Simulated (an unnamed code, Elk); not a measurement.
GdN: near-edge spectrum at the N K edge

```yaml
crystal:
  lattice:
    - [0.00000, 2.49950, 2.49950]
    - [2.49950, 0.00000, 2.49950]
    - [2.49950, 2.49950, 0.00000]
  atoms:
    - { symbol: Gd, position: [0.00000, 0.00000, 0.00000] }
    - { symbol: N, position: [0.50000, 0.50000, 0.50000] }
```

Atoms are numbered in the order listed.

The cell is COD entry 9008638, as deposited and not checked against the literature; nothing was relaxed.

Semilocal functionals without a Hubbard term describe localised f shells poorly; where the shell is localised, the real material differs.

Runs of this kind can end on a higher state of the open shell or of the magnetic order, so this needn't be the ground state of the method.

No spin–orbit coupling, which matters for the heavy atoms here.

Level of theory: DFT, PBE, all-electron APW+lo, Dirac cores, scalar-relativistic bands (Elk 11.2.3 with local patches).

Settings: a Γ-centred 10×10×10 k mesh, Fermi–Dirac smearing of 0.272 eV, R·Kmax = 8 on the mean sphere radius, lmax = 10, spin-polarised from start moments Gd1 up, ending with a cell moment of 6.97 μB; the unnamed code's LAPW agrees with Elk's plain run of this crystal in finding no gap and within 0.2 μB a magnetic atom in the moment (where the two part, Elk's levels and gaps are left out).

The N 1s shell is put among the bands by a local orbital, and Im ε is summed over dipole transitions between independent particles: no core hole and no many-body shifts, Lorentzian width 0.27 eV, then smoothed by a Gaussian of σ = 0.45 eV. The mean is that of the xx, yy and zz components. Energies count from the threshold (the core level to the lowest empty state), 375 eV on the Kohn–Sham scale; measured edges lie higher. Heights depend on the basis, and the smearing of the occupations adds weight just under the threshold. Peak positions grow less certain, by 1 to 2 eV, past some 12 eV over an onset, and fine ripples come from the finite k mesh.

(1) Where do the distinct peaks (prominence of 5 units or more within the range shown) of the orientation-averaged spectrum lie (height, with the largest as 100)?

(2) Tabulate the spectrum, scaled to 100 at the maximum of the mean.

## Answers

(1) 5.6 eV (89), 10.0 eV (100), 15.9 eV (34).

(2) 
| E − threshold (eV) | mean |
| --- | --- |
| -1.4 | 4 |
| -0.8 | 7 |
| -0.1 | 8 |
| 0.5 | 12 |
| 1.1 | 18 |
| 1.8 | 29 |
| 2.4 | 39 |
| 3.0 | 45 |
| 3.7 | 52 |
| 4.3 | 65 |
| 4.9 | 80 |
| 5.6 | 89 |
| 6.2 | 85 |
| 6.9 | 73 |
| 7.5 | 65 |
| 8.1 | 65 |
| 8.8 | 74 |
| 9.4 | 92 |
| 10.0 | 100 |
| 10.7 | 89 |
| 11.3 | 76 |
| 11.9 | 68 |
| 12.6 | 58 |
| 13.2 | 42 |
| 13.8 | 32 |
| 14.5 | 29 |
| 15.1 | 30 |
| 15.7 | 34 |
| 16.4 | 31 |
| 17.0 | 22 |
| 17.6 | 13 |

Wall-clock times with 2 atoms in the input: unnamed code, 84 s on one thread of Arm Neoverse V1. Some hosts were shared, so the times are rough. The unnamed code was a development build.
